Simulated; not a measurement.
# ErBi (Fm-3m): a series of runs

One crystal, ErBi, is run at these levels: PBEsol; tasks: single point.

Program: an electronic-structure code. These are calculated values, not measurements. Logs are shortened: lines on timing, memory, paths and dates and some standing lists are left out, and cuts for length are marked.

## (1) Starting point

It takes space group Fm-3m (No. 225, cubic). The conventional cell has a = 6.186 Å, b = 6.186 Å, c = 6.186 Å, α = 90.00°, β = 90.00°, γ = 90.00°. Bi (site symmetry m-3m) is surrounded by 6 Er at 3.09 Å. Er (site symmetry m-3m) has 6 Bi at 3.09 Å as nearest neighbours.

## (2) Single point, PBEsol, collinear spin, random start

input.yaml

```yaml
crystal:
  lattice:
    - [0.0, 3.093, 3.093]
    - [3.093, 0.0, 3.093]
    - [3.093, 3.093, 0.0]
  atoms:
    - { symbol: Bi, position: [0.0, 0.0, 0.0] }
    - { symbol: Er, position: [0.5, 0.5, 0.5], spin: -0.46 }
hamiltonian:
  xc: pbesol
  pseudopotentials: { kind: paw }
magnetization:
  spin_polarized: true
kpoints:
  mp_grid: { grid: [8, 8, 8] }
scf:
  occupations: { method: fermi_dirac, width: 0.05 }
output:
  forces: true
  stress: true
  eigenvalues: true
```

Potentials or basis: built-in PAW.

The run is started by

```console
$ dft run input.yaml --threads 2 --pin off --max-ram 5632MiB --backend cpu --events-out ev --progress --plain --runs-dir out
```

Standard output:

```text
Warning: where an SCF of this run starts from atoms to list the orders of its open shells, Er (site 1, from 0) starts with -2.52 μB on its 4f shell, in the place of the -0.46 μB that the deck gives it: an open f shell starts with all that it can hold by Hund's first rule. To start from spheres of the given moment, type scf.initial_density.shell_occupations: []
Warning: RAYON_NUM_THREADS=2 ignored (pool sized by the plan → 2); use --threads N
Engine: dft, aarch64-unknown-linux-gnu
Pseudopotentials: kind: paw
Pseudopotential: Bi, paw, valence charge 15, recommended cutoff 420 eV (normal), Bi.paw
Pseudopotential: Er, paw, valence charge 22, recommended cutoff 420 eV (normal), Er.paw
Functional definition: PBEsol
  exchange = pbesol_x
  correlation = pbesol_c
Crystal: 2 atoms, lattice volume = 59.179 Å³
Basis set: ecut = 420 eV, 1139 PW (Γ), exchange–correlation on 60×60×60 points (8 copies of the dense FFT grid, shifted against one another)
Bands: 23, of which v1, the nominal top of the filled ones, is band 19 counted from 1 (18 counted from 0)
Symmetry: 48 space group operations
Space group: Fm-3m (ITA 225), of the structure as read, at distance tolerance 3.9e-5 Å
Magnetic group: BNS 225.116 (UNI 1618), of the structure as read, at distance tolerance 3.9e-5 Å
k-points: 29 of 512
Non-local potential: Bi, projectors of the file, l = 0: 2, l = 1: 2, l = 2: 2, l = 3: 2
Non-local potential: Er, projectors of the file, l = 0: 3, l = 1: 2, l = 2: 2, l = 3: 3
PAW form: soft (Blöchl's): semilocal exchange-correlation on the pseudo side does not see the compensation charge
PAW frozen core: Bi, regenerated for the run's functional, and the local potential with it (the file was generated under x = pbe(κ = 0.804, μ = 0.2195149727645171), c = pbe(β = 0.06672455060314922))
PAW frozen core: Er, regenerated for the run's functional, and the local potential with it (the file was generated under x = pbe(κ = 0.804, μ = 0.2195149727645171), c = pbe(β = 0.06672455060314922))
PAW one-centre angular grid: Bi, 590 points (default); XC on 64 Gauss nodes
PAW one-centre angular grid: Er, 590 points (default); XC on 64 Gauss nodes
Initial density: superposition of atomic densities (chi_scale 0.1, normalization cell, long waves kept (reshape's long-wave potential 0.00 eV rms))
Starting moments: Σ|m| = 0.46 μB on 1 of 2 sites
Initial wavefunctions: pseudopotential atomic-orbital guess
Functional: x = pbesol(κ = 0.804, μ = 0.12345679012345678), c = pbesol(β = 0.046)
SCF iter   1: F=—  HF=-24220.767747 eV  |F-HF|=—  |Δ(HF+E_count)|=         —  Δρ=3.00e-2 (↑3.00e-2 ↓2.35e-2)  dr2=2.61e0  dr2_m=1.55e-2  M=-2.431 μB ∫|m|=2.431 μB  β_m=0.30  ethr=3.10e-3  ⟨swp⟩=5.6  Hψ=5422  notcnv=0
[... 73 lines left out ...]
an SCF along what the orbitals of the run's state read of its open shells (or to have them read: on a GPU, or by another smearing), with 42 of the crystal's symmetry operations given up (90 k-points in place of 29), reached no lower state that the run goes on to. This is no proof of a minimum
Symmetry: 4 space group operations
k-points: 150 of 512
iter 1 solved again at ethr=1.65e-10 eV; its pass at ethr=2.70e-6 eV (dr2=6.10e-8 eV) is discarded
SCF iter   1: F=—  HF=-24217.028285 eV  |F-HF|=—  |Δ(HF+E_count)|=         —  Δρ=1.03e-5 (↑1.03e-5 ↓1.13e-6)  dr2=6.10e-8  dr2_m=1.29e-8  M=-2.640 μB ∫|m|=2.642 μB  ethr=1.65e-10  ⟨swp⟩=1.0  Hψ=42723  notcnv=0
spin=Collinear: Kerker preconditioning applied to the charge; magnetization (m = ρ↑ − ρ↓) channel mixes plain (no charge-response kernel on spin).
SCF iter   2: F=—  HF=-24217.028281 eV  |F-HF|=—  |Δ(HF+E_count)|=   3.67e-6  Δρ=4.28e-4 (↑4.28e-4 ↓7.48e-5)  dr2=9.91e-5  dr2_m=2.38e-5  M=-2.643 μB ∫|m|=2.644 μB  ethr=2.70e-6  ⟨swp⟩=1.6  Hψ=37022  notcnv=0
SCF iter   3: F=—  HF=-24217.028287 eV  |F-HF|=—  |Δ(HF+E_count)|=   5.98e-6  Δρ=4.42e-4 (↑4.42e-4 ↓4.49e-5)  dr2=1.27e-4  dr2_m=2.42e-5  M=-2.636 μB ∫|m|=2.638 μB  ethr=6.73e-7  ⟨swp⟩=1.8  Hψ=16174  notcnv=0
SCF iter   4: F=-24217.028283 eV  HF=-24217.028283 eV  |F-HF|=6.40e-9  |Δ(HF+E_count)|=   3.91e-6  Δρ=4.11e-6 (↑4.11e-6 ↓2.02e-6)  dr2=1.13e-8  dr2_m=2.44e-9  M=-2.640 μB ∫|m|=2.641 μB  ethr=2.70e-10  ⟨swp⟩=3.0  Hψ=23359  notcnv=0
an SCF along what the orbitals of the run's state read of its open shells (or to have them read: on a GPU, or by another smearing), with 44 of the crystal's symmetry operations given up (150 k-points in place of 29), reached no lower state that the run goes on to. This is no proof of a minimum
SCF converged after 25 iterations
Magnetization: -2.6402 μB (17.1799 up, 19.8201 down)
Absolute magnetization: 2.6385 μB (∫|ρ↑−ρ↓|, with the PAW one-centre terms)
Spin contamination: 0.0439 ħ² per cell (⟨S²⟩ above its minimum at these occupations)
Per-site moments (μB) at R_I (Å): [(-0.010235635010578786, 1.2758625), (-2.5918296999215262, 1.2758625)]
Free energy (F): -24217.028285 eV
Harris-Foulkes:  -24217.028285 eV  (|F-HF|=7.90e-8)
Internal energy: -24216.980822 eV  (E = F + TS)
E sigma→0 (E₀):  -24217.004553 eV
Entropy (-TS):   -0.047463 eV (-23.731 meV/atom)
Fermi energy:    11.928138 eV
--- Per-component energies (eV) ---
  E_band       = -58.350998
  E_kinetic    = 685.603772
  E_local      = -6107.745633  (includes V_loc(G=0)·N_el)
  E_nonlocal   = 1232.294071
  E_hartree    = 2462.620880
  E_xc         = -345.204127
  E_vxc        = -373.426451  (∫ρ·V_xc dr)
  E_paw        = -17525.091950  (= ΣΔE_a)
  E_vpaw       = -420.338473  (= ΣTr[D̂ρ^β])
  E_aug_tail   = -0.000472  (compensation charges beyond the density's cutoff)
  E_ewald      = -4620.515823
  E_core_change = 1.058460  (= ΣΔE_core)
  E_smearing   = -0.047463  (= −TS)
  E_closure    = 0.000000  (closes the sum)
  Σ components = -24217.028285   (vs F -24217.028285, Δ=0.00e0)
--- Forces (eV/Å), atoms counted from 1 ---
  atom   1  Bi    -0.00000000     0.00000000    -0.00000000
  atom   2  Er     0.00000000     0.00000000     0.00000000
  max |Σ_I F_I| component: 6.47e-29 eV/Å
--- Stress (GPa, compression-positive) ---
        2.144767       0.060657      -0.060657
        0.060657       2.144767       0.060657
       -0.060657       0.060657       2.144767
  P = ⅓ Tr σ = 2.1448 GPa (21.448 kbar)
--- Band table (eV; the first three rows and the last of 130) ---
  k-point 0 ↑: bands = ["-36.2867", "-10.6335", "-10.6326", "-10.6326", "-9.6636", "-9.6636", "-9.6049", "-9.6021", "-9.6021", "0.9346", "11.0741", "11.1849", "11.1849", "11.2419", "11.8381", "11.8381", "11.9249", "13.7711", "13.8370", "13.8370", "14.1940", "14.2008", "14.2008"]
  k-point 1 ↑: bands = ["-36.2863", "-10.6590", "-10.6582", "-10.6527", "-9.6358", "-9.6354", "-9.6019", "-9.5994", "-9.5982", "1.0894", "11.0289", "11.1077", "11.1810", "11.2354", "11.5681", "11.8004", "11.9058", "12.4413", "12.9118", "12.9818", "14.4253", "14.5061", "14.5138"]
  k-point 2 ↑: bands = ["-36.2854", "-10.7155", "-10.7148", "-10.7002", "-9.6002", "-9.5970", "-9.5895", "-9.5687", "-9.5680", "1.5021", "9.8023", "11.0601", "11.1580", "11.2214", "11.2656", "11.5867", "11.7388", "12.1027", "12.1428", "12.2622", "14.5651", "15.0406", "15.0472"]
  k-point 64 ↓: bands = ["-37.3989", "-11.4977", "-11.4907", "-11.4853", "-9.6457", "-9.6063", "-9.6022", "-9.5863", "-9.5836", "2.0873", "9.0451", "9.0836", "9.0964", "9.5581", "9.6850", "9.8165", "9.8652", "9.8690", "9.9659", "11.3081", "13.7175", "16.2436", "16.3782"]
```

It took 2 min on 2 threads of Arm Neoverse V2, shared host; peak memory 1.2 GiB.

Results:

| Item | Value |
| --- | --- |
| Free energy | -24217.0283 eV |
| Pressure | 2.1 GPa |
| Band gap on the k mesh | none (metal or under the smearing width) |
| Net moment | -2.64 μB per cell |
| Absolute moment | 2.64 μB per cell |
| Site moments | Bi -0.01; Er -2.59 μB |

Caveat: the magnetic or orbital state may not be the lowest; spin-orbit coupling is left out, which moves the levels of the heavy elements; without U or exact exchange the f levels are misplaced, which can close gaps and shift moments and volumes; the PAW data sets come from PBE, with cores solved anew for the run's functional, which leaves a small shift of forces and pressure.

## (3) Single point, PBEsol, collinear spin, ferromagnetic start

Edit input.yaml of step 2 so:

```diff
@@ -7,3 +7,3 @@
     - { symbol: Bi, position: [0.0, 0.0, 0.0] }
-    - { symbol: Er, position: [0.5, 0.5, 0.5], spin: -0.46 }
+    - { symbol: Er, position: [0.5, 0.5, 0.5], spin: 4.5 }
 hamiltonian:
```

Potentials or basis: built-in PAW.

The run is started by

```console
$ dft run input.yaml --threads 2 --pin off --max-ram 5632MiB --backend cpu --events-out ev --progress --plain --runs-dir out
```

Standard output:

```text
Warning: where an SCF of this run starts from atoms to list the orders of its open shells, Er (site 1, from 0) starts with 2.52 μB on its 4f shell and 0.52 μB on its 5d shell, in the place of the 4.50 μB that the deck gives it: its open shells can hold no more by Hund's first rule. To start from spheres of the given moment, type scf.initial_density.shell_occupations: []
Warning: RAYON_NUM_THREADS=2 ignored (pool sized by the plan → 2); use --threads N
Engine: dft, aarch64-unknown-linux-gnu
Pseudopotentials: kind: paw
Pseudopotential: Bi, paw, valence charge 15, recommended cutoff 420 eV (normal), Bi.paw
Pseudopotential: Er, paw, valence charge 22, recommended cutoff 420 eV (normal), Er.paw
Functional definition: PBEsol
  exchange = pbesol_x
  correlation = pbesol_c
Crystal: 2 atoms, lattice volume = 59.179 Å³
Basis set: ecut = 420 eV, 1139 PW (Γ), exchange–correlation on 60×60×60 points (8 copies of the dense FFT grid, shifted against one another)
Bands: 25, of which v1, the nominal top of the filled ones, is band 19 counted from 1 (18 counted from 0)
Symmetry: 48 space group operations
Space group: Fm-3m (ITA 225), of the structure as read, at distance tolerance 3.9e-5 Å
Magnetic group: BNS 225.116 (UNI 1618), of the structure as read, at distance tolerance 3.9e-5 Å
k-points: 29 of 512
Non-local potential: Bi, projectors of the file, l = 0: 2, l = 1: 2, l = 2: 2, l = 3: 2
Non-local potential: Er, projectors of the file, l = 0: 3, l = 1: 2, l = 2: 2, l = 3: 3
PAW form: soft (Blöchl's): semilocal exchange-correlation on the pseudo side does not see the compensation charge
PAW frozen core: Bi, regenerated for the run's functional, and the local potential with it (the file was generated under x = pbe(κ = 0.804, μ = 0.2195149727645171), c = pbe(β = 0.06672455060314922))
PAW frozen core: Er, regenerated for the run's functional, and the local potential with it (the file was generated under x = pbe(κ = 0.804, μ = 0.2195149727645171), c = pbe(β = 0.06672455060314922))
PAW one-centre angular grid: Bi, 590 points (default); XC on 64 Gauss nodes
PAW one-centre angular grid: Er, 590 points (default); XC on 64 Gauss nodes
Initial density: superposition of atomic densities (chi_scale 0.1, normalization cell, long waves kept (reshape's long-wave potential 0.00 eV rms))
Starting moments: Σ|m| = 4.5 μB on 1 of 2 sites
[... 85 lines left out ...]
SCF iter   5: F=—  HF=-24217.028285 eV  |F-HF|=—  |Δ(HF+E_count)|=   5.30e-8  Δρ=8.93e-6 (↑8.19e-7 ↓8.93e-6)  dr2=4.23e-8  dr2_m=1.16e-8  M=2.640 μB ∫|m|=2.642 μB  ethr=2.70e-10  ⟨swp⟩=1.4  Hψ=16592  notcnv=0
SCF iter   6: F=-24217.028285 eV  HF=-24217.028285 eV  |F-HF|=2.25e-8  |Δ(HF+E_count)|=   1.31e-9  Δρ=5.86e-6 (↑5.08e-7 ↓5.86e-6)  dr2=2.03e-8  dr2_m=4.69e-9  M=2.640 μB ∫|m|=2.642 μB  ethr=2.58e-10  ⟨swp⟩=1.0  Hψ=16200  notcnv=0
an SCF along what the orbitals of the run's state read of its open shells (or to have them read: on a GPU, or by another smearing), with 44 of the crystal's symmetry operations given up (150 k-points in place of 29), reached no lower state that the run goes on to. This is no proof of a minimum
SCF converged after 25 iterations
Magnetization: 2.6402 μB (19.8201 up, 17.1799 down)
Absolute magnetization: 2.6385 μB (∫|ρ↑−ρ↓|, with the PAW one-centre terms)
Spin contamination: 0.0439 ħ² per cell (⟨S²⟩ above its minimum at these occupations)
Per-site moments (μB) at R_I (Å): [(0.010235821997184752, 1.2758625), (2.591822012915985, 1.2758625)]
Free energy (F): -24217.028285 eV
Harris-Foulkes:  -24217.028285 eV  (|F-HF|=5.75e-8)
Internal energy: -24216.980821 eV  (E = F + TS)
E sigma→0 (E₀):  -24217.004553 eV
Entropy (-TS):   -0.047464 eV (-23.732 meV/atom)
Fermi energy:    11.928133 eV
--- Per-component energies (eV) ---
  E_band       = -58.350865
  E_kinetic    = 685.603581
  E_local      = -6107.748228  (includes V_loc(G=0)·N_el)
  E_nonlocal   = 1232.293848
  E_hartree    = 2462.623094
  E_xc         = -345.204029
  E_vxc        = -373.426322  (∫ρ·V_xc dr)
  E_paw        = -17525.091252  (= ΣΔE_a)
  E_vpaw       = -420.337202  (= ΣTr[D̂ρ^β])
  E_aug_tail   = -0.000472  (compensation charges beyond the density's cutoff)
  E_ewald      = -4620.515823
  E_core_change = 1.058460  (= ΣΔE_core)
  E_smearing   = -0.047464  (= −TS)
  E_closure    = 0.000000  (closes the sum)
  Σ components = -24217.028285   (vs F -24217.028285, Δ=0.00e0)
--- Forces (eV/Å), atoms counted from 1 ---
  atom   1  Bi    -0.00000000     0.00000000     0.00000000
  atom   2  Er     0.00000000     0.00000000     0.00000000
  max |Σ_I F_I| component: 5.57e-29 eV/Å
--- Stress (GPa, compression-positive) ---
        2.144873       0.060659      -0.060659
        0.060659       2.144873       0.060659
       -0.060659       0.060659       2.144873
  P = ⅓ Tr σ = 2.1449 GPa (21.449 kbar)
--- Band table (eV; the first three rows and the last of 130) ---
  k-point 0 ↑: bands = ["-37.4016", "-11.4348", "-11.4213", "-11.4213", "-9.6661", "-9.6661", "-9.6073", "-9.6042", "-9.6042", "0.9010", "9.0378", "9.0378", "9.0547", "9.7893", "9.8653", "9.8653", "9.8851", "13.5761", "13.5761", "13.5864", "14.0180", "14.0190", "14.0190", "14.9555", "14.9555"]
  k-point 1 ↑: bands = ["-37.4012", "-11.4485", "-11.4374", "-11.4347", "-9.6500", "-9.6498", "-9.6050", "-9.6020", "-9.6016", "1.0539", "9.0272", "9.0437", "9.0585", "9.7930", "9.8557", "9.8669", "9.8808", "11.8267", "12.6672", "12.6738", "14.2434", "14.3158", "14.3169", "16.0030", "16.0034"]
  k-point 2 ↑: bands = ["-37.4004", "-11.4823", "-11.4740", "-11.4662", "-9.6134", "-9.6118", "-9.5985", "-9.5962", "-9.5951", "1.4623", "8.9658", "9.0608", "9.0695", "9.7144", "9.8287", "9.8683", "9.8751", "10.1128", "11.6783", "11.6840", "14.3792", "14.8324", "14.8325", "17.6793", "17.6796"]
  k-point 64 ↓: bands = ["-36.2836", "-10.7325", "-10.7233", "-10.7082", "-9.6324", "-9.5961", "-9.5841", "-9.5796", "-9.5680", "2.1147", "9.6628", "9.7709", "10.9267", "11.2140", "11.2340", "11.2386", "11.6238", "12.0197", "12.0325", "12.0618", "13.9063", "16.5132", "16.6069", "17.0235", "17.5093"]
```

Wall time 2.4 min (2 threads of Arm Neoverse V2, shared host); peak memory 1.2 GiB.

What came out:

- Free energy: -24217.0283 eV
- Pressure: 2.1 GPa
- Band gap on the k mesh: none (metal or under the smearing width)
- Net moment: 2.64 μB per cell
- Absolute moment: 2.64 μB per cell
- Site moments: Bi +0.01; Er +2.59 μB

Caveat: the magnetic or orbital state may not be the lowest; spin-orbit coupling is left out, which moves the levels of the heavy elements; without U or exact exchange the f levels are misplaced, which can close gaps and shift moments and volumes; the PAW data sets come from PBE, with cores solved anew for the run's functional, which leaves a small shift of forces and pressure.
